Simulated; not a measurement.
MgSe, DFT, PBEsol, PAW with the program's default frozen-core files, scalar-relativistic, run on 1 thread of Arm Neoverse V2 on a shared host.

Structure from Materials Project entry mp-1018040 (possibly hypothetical), not relaxed further. The listed cell was then made from it by scaling, straining or moving an atom.

Command: `dft run input.yaml --threads 1 --pin off --max-ram 6144MiB --backend cpu --events-out ev --progress --plain --runs-dir out`

```yaml
crystal:
  lattice:
    - [4.2214672133, 0.0422146721, 0.0422146721]
    - [-2.0741746282, 3.6347905119, 0.0154516424]
    - [0.0681671783, 0.0681671783, 6.81671783]
  atoms:
    - { symbol: Mg, position: [0.6666666667, 0.3333333333, 0.49831224] }
    - { symbol: Mg, position: [0.3333333333, 0.6666666667, 0.99831224] }
    - { symbol: Se, position: [0.6666666667, 0.3333333333, 0.87668776] }
    - { symbol: Se, position: [0.3333333333, 0.6666666667, 0.37668776] }
kpoints:
  mp_grid: { grid: [7, 7, 4] }
scf:
  occupations: { method: fermi_dirac, width: 0.01 }
hamiltonian:
  xc: pbesol
  pseudopotentials: { kind: paw }
output:
  forces: true
  stress: true
  eigenvalues: true
  efg: { contact_densities: true }
  write_density: true
  write_potential: true
  elf: true
  volumetric_format: npy
```

(1) How large is the problem that the program sets up?

(2) Estimate the wall time and the peak memory.

(3) And the same cell and mesh by all-electron PAW (datasets made for this crystal), asked for forces, stress, eigenvalues, efg, on the same hardware?

## Answers

(1) 99 irreducible k-points, 2043 plane waves at Γ, 32 bands.

(2) 32 s of wall time for 6 SCF iterations, with a peak of 0.52 GiB. Times on shared machines scatter by tens of per cent.

(3) 21 s, peak memory 0.71 GiB.
